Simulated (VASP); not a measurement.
# BaZrO3 (Pm-3m) in VASP: settings compared

Aim: see how the results for BaZrO3 move with the level of theory and the settings. Levels: PBEsol, PBE, r2SCAN. Tasks: dielectric tensor, band structure, optical spectrum.

All numbers are computed with VASP 6.6.1; they aren't measurements. Logs are shortened: lines on timing, memory, paths and dates and some standing lists are left out, and cuts for length are marked.

## (1) The crystal as given

It takes space group Pm-3m (No. 221, cubic). Conventional cell: a = 4.189 Å, b = 4.189 Å, c = 4.189 Å, α = 90.00°, β = 90.00°, γ = 90.00°. Ba (site symmetry m-3m) is surrounded by 12 O at 2.96 Å. Zr (site symmetry m-3m) is surrounded by 6 O at 2.09 Å. Around O (site symmetry 4/mmm) lie 2 Zr at 2.09 Å.

## (2) Dielectric tensor, PBEsol

INCAR reads:

```
  PREC = Accurate
  ENCUT = 600
  EDIFF = 1E-8
  ISMEAR = 0
  SIGMA = 0.03
  LREAL = False
  LASPH = True
  NELM = 80
  ALGO = Normal
  ISIF = 2
  LWAVE = False
  LCHARG = False
  GGA = PS
  LEPSILON = True
  KPAR = 2
```

KPOINTS reads:

```
regular mesh
0
Monkhorst-Pack
  8 8 8
```

POSCAR reads:

```
BaZrO3                                  
1.0
    4.1893664085      0.0000000000      0.0000000000
    0.0000000000      4.1893664085      0.0000000000
    0.0000000000      0.0000000000      4.1893664085
  Ba              Zr              O             
     1     1     3
Direct
     0.0000000000000000    0.0000000000000000    0.0000000000000000
     0.5000000000000000    0.5000000000000000    0.5000000000000000
     0.0000000000000000    0.5000000000000000    0.5000000000000000
     0.5000000000000000    0.0000000000000000    0.5000000000000000
     0.5000000000000000    0.5000000000000000    0.0000000000000000
```

Potentials or basis: VASP PAW PBE potentials, release 64 (Ba_sv, Zr_sv, O).

On the command line:

```console
cat potpaw_PBE.64/Ba_sv/POTCAR potpaw_PBE.64/Zr_sv/POTCAR potpaw_PBE.64/O/POTCAR > POTCAR
mpirun -np 2 vasp_std > vasp.out
```

OUTCAR:

```text
PREC = Accurate
   ENCUT = 600
   EDIFF = 1E-8
   ISMEAR = 0
   LREAL = False
   LASPH = True
   NELM = 80
   ISIF = 2
   GGA = PS
   LEPSILON = True

 ion  position               nearest neighbor table
   1  0.000  0.000  0.000-   3 2.96   4 2.96   5 2.96   3 2.96   4 2.96   3 2.96   5 2.96   3 2.96
                             4 2.96   5 2.96   4 2.96   5 2.96   2 3.63   2 3.63   2 3.63   2 3.63
   2  0.500  0.500  0.500-   3 2.09   4 2.09   5 2.09   5 2.09   4 2.09   3 2.09   1 3.63   1 3.63
                             1 3.63   1 3.63   1 3.63   1 3.63   1 3.63   1 3.63
   3  0.000  0.500  0.500-   2 2.09   2 2.09   1 2.96   1 2.96   1 2.96   1 2.96
   4  0.500  0.000  0.500-   2 2.09   2 2.09   1 2.96   1 2.96   1 2.96   1 2.96
   5  0.500  0.500  0.000-   2 2.09   2 2.09   1 2.96   1 2.96   1 2.96   1 2.96

  LATTYP: Found a simple cubic cell.
 ALAT       =     4.1893664085

  Lattice vectors:

 A1 = (   4.1893664085,   0.0000000000,   0.0000000000)
 A2 = (   0.0000000000,   4.1893664085,   0.0000000000)
 A3 = (   0.0000000000,   0.0000000000,   4.1893664085)

Analysis of symmetry for initial positions (statically):
=====================================================================
 Subroutine PRICEL returns:
 Original cell was already a primitive cell.

 Routine SETGRP: Setting up the symmetry group for a
 simple cubic supercell.

 Subroutine GETGRP returns: Found 48 space group operations
 (whereof 48 operations were pure point group operations)
 out of a pool of 48 trial point group operations.

The static configuration has the point symmetry O_h .

Analysis of symmetry for dynamics (positions and initial velocities):
=====================================================================
 Subroutine PRICEL returns:
 Original cell was already a primitive cell.

 Routine SETGRP: Setting up the symmetry group for a
 simple cubic supercell.

 Subroutine GETGRP returns: Found 48 space group operations
 (whereof 48 operations were pure point group operations)
 out of a pool of 48 trial point group operations.

The dynamic configuration has the point symmetry O_h .

 Subroutine INISYM returns: Found 48 space group operations
 (whereof 48 operations are pure point group operations),
 and found     1 'primitive' translations

----------------------------------------------------------------------------------------

                                     Primitive cell

  volume of cell :      73.5267

  direct lattice vectors                    reciprocal lattice vectors
     4.189366408  0.000000000  0.000000000     0.238699579  0.000000000  0.000000000
     0.000000000  4.189366408  0.000000000     0.000000000  0.238699579  0.000000000
     0.000000000  0.000000000  4.189366408     0.000000000  0.000000000  0.238699579

  length of vectors
     4.189366408  4.189366408  4.189366408     0.238699579  0.238699579  0.238699579

  position of ions in fractional coordinates (direct lattice)
     0.000000000  0.000000000  0.000000000
     0.500000000  0.500000000  0.500000000
     0.000000000  0.500000000  0.500000000
     0.500000000  0.000000000  0.500000000
     0.500000000  0.500000000  0.000000000

  ion indices of the primitive-cell ions
   primitive index   ion index
                 1           1
                 2           2
                 3           3
                 4           4
                 5           5

----------------------------------------------------------------------------------------

 KPOINTS: regular mesh

Automatic generation of k-mesh.
 Grid dimensions read from file:
 generate k-points for:    8    8    8

 Generating k-lattice:

  Cartesian coordinates                     Fractional coordinates (reciprocal lattice)
     0.029837447  0.000000000  0.000000000     0.125000000  0.000000000  0.000000000
     0.000000000  0.029837447  0.000000000     0.000000000  0.125000000  0.000000000
     0.000000000  0.000000000  0.029837447     0.000000000  0.000000000  0.125000000

  Length of vectors
     0.029837447  0.029837447  0.029837447

  Shift w.r.t. Gamma in fractional coordinates (k-lattice)
     0.500000000  0.500000000  0.500000000

 Subroutine IBZKPT returns following result:
 ===========================================

 Found     20 irreducible k-points:

 Following reciprocal coordinates:
            Coordinates               Weight
  0.062500  0.062500  0.062500      8.000000
  0.187500  0.062500  0.062500     24.000000
  0.312500  0.062500  0.062500     24.000000
[... 41 lines left out ...]
   ISIF   =      2    stress and relaxation
   ISYM   =      2    0-nonsym 1-usesym 2-fastsym
   POTIM  = 0.5000    time-step for ionic-motion
   TEBEG  =    0.0;   TEEND  =   0.0 temperature during run
   PSTRESS=    0.0 pullay stress
   NELECT =      40.0000    total number of electrons
   NUPDOWN=      -1.0000    fix difference up-down
   EMIN   =  10.00;   EMAX   =-10.00  energy-range for DOS
   EFERMI =   0.00;   METHOD = LEGACY
   ISMEAR =     0;   SIGMA  =   0.03  broadening in eV -4-tet -1-fermi 0-gaus
   EFERMI_NEDOS =   21; number of points for ismear=-14 and -15
   IALGO  =     38    algorithm
   IMIX   =      4    mixing-type and parameters
     AMIX     =   0.40;   BMIX     =  1.00
     AMIX_MAG =   1.60;   BMIX_MAG =  1.00
  volume/ion in A,a.u.               =      14.71        99.24
  Fermi-wavevector in a.u.,A,eV,Ry     =   1.336431  2.525488 24.300649  1.786047
  Thomas-Fermi vector in A             =   2.465058
   LORBIT       =      0    0 simple, 1 ext, 2 COOP (PROOUT), +10 PAW based schemes
   GGA     = PS    functional components
   LHFCALC =     F    Hartree Fock is set to
   AEXX    =    0.0000 exact exchange contribution
   IVDW    =     0    specifies the selected vdW correction
   LEPSILON=     T    determine dielectric tensor
   LRPA    =     F    only Hartree local field effects (RPA)
 non-spin polarized calculation
 Gauss-broadening in eV      SIGMA  =   0.03
  energy-cutoff  :      600.00
  volume of cell :       73.53
 maximum number of plane-waves:      2469
 NGX is ok and might be reduce to    36
   NGX = 17   NGY = 17   NGZ = 17

--------------------------------------- Ionic step        1  -------------------------------------------

 number of electron      40.0000009 magnetization

 E-fermi :   3.8402     XC(G=0): -11.0286

 val. band max:        3.6001322721   @ k =   0.4375   0.4375   0.4375
 cond. band min:       6.9389309346   @ k =   0.0625   0.0625   0.0625
 fundamental gap:      3.3387986625
 Fermi energy:         3.8401850023

 k-point     1 :       0.0625    0.0625    0.0625
  band No.  band energies     occupation
      1     -43.2227      2.00000
      2     -21.6213      2.00000
      3     -21.4449      2.00000
      4     -21.4449      2.00000
      5     -21.4082      2.00000
      6     -12.6269      2.00000
[... 529 lines left out ...]
     23       9.6699      0.00000
     24      10.5950      0.00000

  FORCE on cell =-STRESS in cart. coord.  units (eV):
  Direction    XX          YY          ZZ          XY          YZ          ZX
  --------------------------------------------------------------------------------------
  -------------------------------------------------------------------------------------
  Total        0.0006381      0.0006381      0.0006381      0.0000000      0.0000000      0.0000000
  in kB        0.0139050      0.0139050      0.0139050      0.0000000      0.0000000      0.0000000
  external PRESSURE =       0.0139050 kB  Pullay stress =       0.0000000 kB

 VOLUME and BASIS-vectors are now :
 -----------------------------------------------------------------------------
  energy-cutoff  :      600.00
  volume of cell :       73.53
      direct lattice vectors                 reciprocal lattice vectors
     4.189366408  0.000000000  0.000000000     0.238699579  0.000000000  0.000000000
     0.000000000  4.189366408  0.000000000     0.000000000  0.238699579  0.000000000
     0.000000000  0.000000000  4.189366408     0.000000000  0.000000000  0.238699579

 POSITION                                       TOTAL-FORCE (eV/Angst)
 -----------------------------------------------------------------------------------
      0.00000      0.00000      0.00000         0.000000      0.000000      0.000000
      2.09468      2.09468      2.09468         0.000000      0.000000      0.000000
      0.00000      2.09468      2.09468         0.000000      0.000000      0.000000
      2.09468      0.00000      2.09468         0.000000      0.000000      0.000000
      2.09468      2.09468      0.00000         0.000000      0.000000      0.000000
 -----------------------------------------------------------------------------------
    total drift:                                0.000000      0.000000      0.000000

  FREE ENERGIE OF THE ION-ELECTRON SYSTEM (eV)
  ---------------------------------------------------
  free  energy   TOTEN  =       -43.6297886420 eV

  energy  without entropy=      -43.6297886420  energy(sigma->0) =      -43.62978864

 HEAD OF MICROSCOPIC STATIC DIELECTRIC TENSOR (INDEPENDENT PARTICLE, excluding Hartree and local field effects)
 ------------------------------------------------------
           5.097331     0.000000     0.000000
           0.000000     5.097331     0.000000
           0.000000     0.000000     5.097331
 ------------------------------------------------------

 Free energy of the ion-electron system (eV)
  ---------------------------------------------------
  ---------------------------------------------------
  free energy    TOTEN  =        -0.85331651 eV

  energy without entropy =       -0.85331651

------------------------ aborting loop because EDIFF is reached ----------------------------------------

--------------------------------------- Ionic step        2  -------------------------------------------

------------------------ aborting loop because EDIFF is reached ----------------------------------------

--------------------------------------- Ionic step        3  -------------------------------------------

 Free energy of the ion-electron system (eV)
  ---------------------------------------------------
  ---------------------------------------------------
  free energy    TOTEN  =        -0.85331741 eV

  energy without entropy =       -0.85331741

------------------------ aborting loop because EDIFF is reached ----------------------------------------

 PIEZOELECTRIC TENSOR FIELD DIRECTION 3  (e Angst)
 -----------------------------------------------------------------------------
     0.00579  0.00000 -0.00000           ( -0.00006  0.00000  0.00000)
     0.00000  0.00579  0.00000           (  0.00000 -0.00006  0.00000)
     0.00000  0.00000 -0.01197           (  0.00000  0.00000  0.00009)

 PIEZOELECTRIC TENSOR FIELD DIRECTION 3  (C/m^2)
 -----------------------------------------------------------------------------
     0.00126  0.00000 -0.00000
     0.00000  0.00126  0.00000
     0.00000  0.00000 -0.00261

 MACROSCOPIC STATIC DIELECTRIC TENSOR (including local field effects in DFT)
 ------------------------------------------------------
           4.939830    -0.000000    -0.000000
           0.000000     4.939830    -0.000000
           0.000000     0.000000     4.939830
 ------------------------------------------------------

 PIEZOELECTRIC TENSOR (including local field effects)  for field in x, y, z        (e  Angst)
          XX          YY          ZZ          XY          YZ          ZX
  --------------------------------------------------------------------------------
  x     0.00000     0.00000     0.00000     0.00000     0.00000     0.00000
  y     0.00000     0.00000     0.00000     0.00000     0.00000     0.00000
  z     0.00000     0.00000     0.00000     0.00000     0.00000     0.00000

 PIEZOELECTRIC TENSOR (including local field effects)  for field in x, y, z        (C/m^2)
          XX          YY          ZZ          XY          YZ          ZX
  --------------------------------------------------------------------------------
  x     0.00000     0.00000     0.00000     0.00000     0.00000     0.00000
  y     0.00000     0.00000     0.00000     0.00000     0.00000     0.00000
  z     0.00000     0.00000     0.00000     0.00000     0.00000     0.00000

 BORN EFFECTIVE CHARGES (including local field effects) (in |e|, cummulative output)
 ---------------------------------------------------------------------------------
 ion    1
    1     2.73456    -0.00000    -0.00000
    2     0.00000     2.73456    -0.00000
    3    -0.00000     0.00000     2.73456
 ion    2
    1     6.11702     0.00000     0.00000
    2     0.00000     6.11702     0.00000
    3    -0.00000     0.00000     6.11702
 ion    3
    1    -4.83424     0.00000     0.00000
    2    -0.00000    -2.00867     0.00000
    3     0.00000     0.00000    -2.00867
 ion    4
    1    -2.00867     0.00000     0.00000
    2     0.00000    -4.83424     0.00000
    3    -0.00000    -0.00000    -2.00867
 ion    5
    1    -2.00867    -0.00000     0.00000
    2    -0.00000    -2.00867     0.00000
    3     0.00000     0.00000    -4.83424
```

Run time: 10 min. Hardware: 2 MPI ranks of Intel Xeon Platinum 8259CL at 2.50GHz (Skylake/Cascade Lake), shared host; peak memory 0.42 GiB.

Results:

```
Electronic dielectric tensor (diagonal) : 4.94
Born charges (mean of the diagonal)     : Ba +2.73; Zr +6.12; O -2.95 e
```

Electronic dielectric tensor:
```
4.94 0.00 0.00
0.00 4.94 0.00
0.00 0.00 4.94
```

Born effective charge tensors (e):
atom 1, Ba
```
2.73 0.00 0.00
0.00 2.73 0.00
0.00 0.00 2.73
```
atom 2, Zr
```
6.12 0.00 0.00
0.00 6.12 0.00
0.00 0.00 6.12
```
atom 3, O
```
-4.83  0.00  0.00
 0.00 -2.01  0.00
 0.00  0.00 -2.01
```
atom 4, O
```
-2.01  0.00  0.00
 0.00 -4.83  0.00
 0.00  0.00 -2.01
```
atom 5, O
```
-2.01  0.00  0.00
 0.00 -2.01  0.00
 0.00  0.00 -4.83
```

Caveat: the PAW data sets were made with another functional, which shifts forces and pressure a little. The run has no spin-orbit coupling, so splittings on Ba are missing.

## (3) Band structure, PBE

INCAR reads:

```
SYSTEM = BaZrO3
  ALGO = Fast
  EDIFF = 1E-6
  ENCUT = 520
  GGA = PE
  ISIF = 2
  ISMEAR = 0
  KPAR = 4
  LASPH = .True.
  LCHARG = .False.
  LMAXMIX = 4
  LREAL = .False.
  LWAVE = .False.
  NELM = 80
  PREC = Accurate
  SIGMA = 0.03
```

KPOINTS reads:

```
k-points
0
Gamma
  6 6 6
  0 0 0
```

Changes to POSCAR since step 2:

```diff
@@ -2,5 +2,5 @@
 1.0
-    4.1893664085      0.0000000000      0.0000000000
-    0.0000000000      4.1893664085      0.0000000000
-    0.0000000000      0.0000000000      4.1893664085
+    4.1893664087      0.0000000000      0.0000000000
+    0.0000000000      4.1893664087      0.0000000000
+    0.0000000000      0.0000000000      4.1893664087
   Ba              Zr              O
```

KPOINTS_OPT reads:

```
explicit points
128
Reciprocal
 0.0000000000  0.0000000000  0.0000000000 1
 0.0000000000  0.0555555556  0.0000000000 1
 0.0000000000  0.1111111111  0.0000000000 1
 0.0000000000  0.1666666667  0.0000000000 1
 0.0000000000  0.2222222222  0.0000000000 1
 0.0000000000  0.2777777778  0.0000000000 1
[... 120 lines left out ...]
 0.0165092000  0.4834908000  0.0000000000 1
-0.0165092000  0.5165092000  0.0000000000 1
```

Potentials or basis: VASP PAW PBE potentials, release 64 (Ba_sv, Zr_sv, O).

On the command line:

```console
cat potpaw_PBE.64/Ba_sv/POTCAR potpaw_PBE.64/Zr_sv/POTCAR potpaw_PBE.64/O/POTCAR > POTCAR
mpirun -np 4 vasp_std > vasp.out
```

Wall time 39 s (4 MPI ranks of AMD EPYC 9R45 (Zen 5), shared host); peak memory 0.2 GiB.

The run converged. Its results:

```yaml
Free_energy: -41.6826 eV
Pressure: 5.3 GPa
Band_gap_on_the_k_mesh: 3.19 eV, indirect (least direct gap 3.41 eV)
Band_gap_along_the_path: 3.19 eV, indirect (least direct gap 3.41 eV)
```

Levels at the corners of the path, in eV from the valence-band top:
| point | band 17 | band 18 | band 19 | band 20 | band 21 | band 22 | band 23 | band 24 |
| --- | --- | --- | --- | --- | --- | --- | --- | --- |
| Γ | -0.99 | -0.22 | -0.22 | -0.22 | 3.19 | 3.19 | 3.19 | 4.66 |
| X | -1.73 | -1.68 | -0.45 | -0.45 | 3.64 | 5.72 | 5.72 | 6.44 |
| X | -1.73 | -1.68 | -0.45 | -0.45 | 3.64 | 5.72 | 5.72 | 6.44 |
| M | -0.93 | -0.93 | -0.78 | -0.08 | 5.69 | 5.69 | 6.47 | 6.51 |
| M | -0.93 | -0.93 | -0.78 | -0.08 | 5.69 | 5.69 | 6.47 | 6.51 |
| Γ | -0.99 | -0.22 | -0.22 | -0.22 | 3.19 | 3.19 | 3.19 | 4.66 |
| Γ | -0.99 | -0.22 | -0.22 | -0.22 | 3.19 | 3.19 | 3.19 | 4.66 |
| R | -2.54 | 0.00 | 0.00 | 0.00 | 5.99 | 5.99 | 5.99 | 7.01 |
| R | -2.54 | 0.00 | 0.00 | 0.00 | 5.99 | 5.99 | 5.99 | 7.01 |
| X | -1.73 | -1.68 | -0.45 | -0.45 | 3.64 | 5.72 | 5.72 | 6.44 |
| M | -0.93 | -0.93 | -0.78 | -0.08 | 5.69 | 5.69 | 6.47 | 6.51 |
| R | -2.54 | 0.00 | 0.00 | 0.00 | 5.99 | 5.99 | 5.99 | 7.01 |

Caveat: spin-orbit coupling is left out, which moves the levels of the heavy elements.

## (4) Band structure, r2SCAN

INCAR reads:

```
SYSTEM = BaZrO3
  ALGO = Normal
  EDIFF = 1E-6
  ENCUT = 520
  ISIF = 2
  ISMEAR = 0
  KPAR = 4
  LASPH = .True.
  LCHARG = .False.
  LMAXMIX = 4
  LMIXTAU = .True.
  LREAL = .False.
  LWAVE = .False.
  METAGGA = R2SCAN
  NELM = 80
  PREC = Accurate
  SIGMA = 0.03
```

KPOINTS is that of step 3.

POSCAR is that of step 3.

KPOINTS_OPT is that of step 3.

On the command line:

```console
cat potpaw_PBE.64/Ba_sv/POTCAR potpaw_PBE.64/Zr_sv/POTCAR potpaw_PBE.64/O/POTCAR > POTCAR
mpirun -np 4 vasp_std > vasp.out
```

Wall time 80 s (4 MPI ranks of AMD EPYC 9R45 (Zen 5), shared host); peak memory 0.21 GiB.

Results (log left out):

- Free energy: -85.0944 eV
- Pressure: 3.0 GPa
- Band gap on the k mesh: 3.71 eV, indirect (least direct gap 3.95 eV)
- Band gap along the path: 3.71 eV, indirect (least direct gap 3.95 eV)

Levels at the corners of the path, in eV from the valence-band top:
| point | band 18 | band 19 | band 20 | band 21 | band 22 | band 23 |
| --- | --- | --- | --- | --- | --- | --- |
| Γ | -0.24 | -0.24 | -0.24 | 3.71 | 3.71 | 3.71 |
| X | -1.69 | -0.48 | -0.48 | 4.15 | 6.24 | 6.24 |
| X | -1.69 | -0.48 | -0.48 | 4.15 | 6.24 | 6.24 |
| M | -0.94 | -0.82 | -0.08 | 6.20 | 6.20 | 7.00 |
| M | -0.94 | -0.82 | -0.08 | 6.20 | 6.20 | 7.00 |
| Γ | -0.24 | -0.24 | -0.24 | 3.71 | 3.71 | 3.71 |
| Γ | -0.24 | -0.24 | -0.24 | 3.71 | 3.71 | 3.71 |
| R | 0.00 | 0.00 | 0.00 | 6.63 | 6.63 | 6.63 |
| R | 0.00 | 0.00 | 0.00 | 6.63 | 6.63 | 6.63 |
| X | -1.69 | -0.48 | -0.48 | 4.15 | 6.24 | 6.24 |
| M | -0.94 | -0.82 | -0.08 | 6.20 | 6.20 | 7.00 |
| R | 0.00 | 0.00 | 0.00 | 6.63 | 6.63 | 6.63 |

Caveat: the PAW data sets were made with another functional, which shifts forces and pressure a little; spin-orbit coupling is left out, which moves the levels of the heavy elements.

## (5) Band structure, PBE, spin-orbit coupling, no magnetisation

INCAR reads:

```
SYSTEM = BaZrO3
  ALGO = Fast
  EDIFF = 1E-6
  ENCUT = 520
  GGA = PE
  GGA_COMPAT = .False.
  ISIF = 2
  ISMEAR = 0
  KPAR = 4
  LASPH = .True.
  LCHARG = .False.
  LMAXMIX = 4
  LORBIT = 11
  LREAL = .False.
  LSORBIT = .True.
  LWAVE = .False.
  MAGMOM = 0 0 0 0 0 0 0 0 0 0 0 0 0 0 0
  NELM = 80
  PREC = Accurate
  SIGMA = 0.03
```

KPOINTS is that of step 4.

POSCAR is that of step 4.

KPOINTS_OPT is that of step 4.

On the command line:

```console
cat potpaw_PBE.64/Ba_sv/POTCAR potpaw_PBE.64/Zr_sv/POTCAR potpaw_PBE.64/O/POTCAR > POTCAR
mpirun -np 4 vasp_ncl > vasp.out
```

It took 3.5 min on 4 MPI ranks of AMD EPYC 9R45 (Zen 5), shared host; peak memory 0.44 GiB.

It converged, with:

```
Free energy                                           : -41.9414 eV
Pressure                                              : 5.3 GPa
Valence electrons inside the program's atomic spheres : Ba 7.91; Zr 9.72; O 5.05
```

(Part 1 of 2 ends here.)
